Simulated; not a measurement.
HCN on several surfaces: where does it stick?

Plane-wave DFT, PBE+D3(BJ), scalar-relativistic PAW potentials, cutoff 420 eV, no spin-orbit coupling; no spin polarisation. One HCN on the relaxed slab of each surface, relaxed from 2 to 3 starts; the lowest end is kept. E_ads counts from the clean slab and the free molecule, negative is bound, no zero-point or thermal terms.

| surface | area per molecule (Å²) | slab thickness (Å) |
| --- | --- | --- |
| Ta₂C (P-3m1)(001), top plane Ta | 33 | 7.4 |
| SnS₂ (P-3m1)(001), top plane S | 47 | 3.0 |
| Rh (Fm-3m)(111), top plane Rh | 25 | 4.4 |
| ZnO (P6_3mc)(100), top plane ZnO | 34 | 6.6 |

Problem. Order the surfaces by binding, and say what becomes of the molecule.

Solution.
| surface | E_ads (eV) | ends as | lowest atom over the slab (Å) |
| --- | --- | --- | --- |
| Ta₂C (P-3m1)(001), top plane Ta | -4.26 | one piece | 1.27 |
| Rh (Fm-3m)(111), top plane Rh | -0.76 | one piece | 1.98 |
| ZnO (P6_3mc)(100), top plane ZnO | -0.51 | one piece | 2.28 |
| SnS₂ (P-3m1)(001), top plane S | -0.18 | one piece | 3.02 |

Problem. What does that mean for selective growth or etching at 600 K?

Solution. Where it stays in one piece the residence time is τ = 10⁻¹³ s × exp(−E_ads/k_BT): Ta₂C (P-3m1)(001), top plane Ta 10^23 s, Rh (Fm-3m)(111), top plane Rh 10^-7 s, ZnO (P6_3mc)(100), top plane ZnO 10^-9 s, SnS₂ (P-3m1)(001), top plane S 10^-11 s. Times of over a second mean that it doesn't desorb within a process step: it stays, reacts or is displaced. The spread of 4.08 eV between the strongest and the weakest surface is 79 k_BT, which favours Ta₂C (P-3m1)(001), top plane Ta. Selectivity in a process also hangs on barriers, coverage, defects and the groups that really cover the surface; few starts were tried, so lower ends can exist.

Spin-orbit coupling, left out, matters for the members with heavy elements. Slabs are thin, meshes coarse (errors of a tenth or two of an eV), and their faces ideal or simply closed, not reconstructed as in a reactor.

Cost: about 270 core-minutes for the runs cited, on Intel Xeon 6975P-C (Granite Rapids), Arm Neoverse V1, Arm Neoverse V2 and other processors (shared hosts).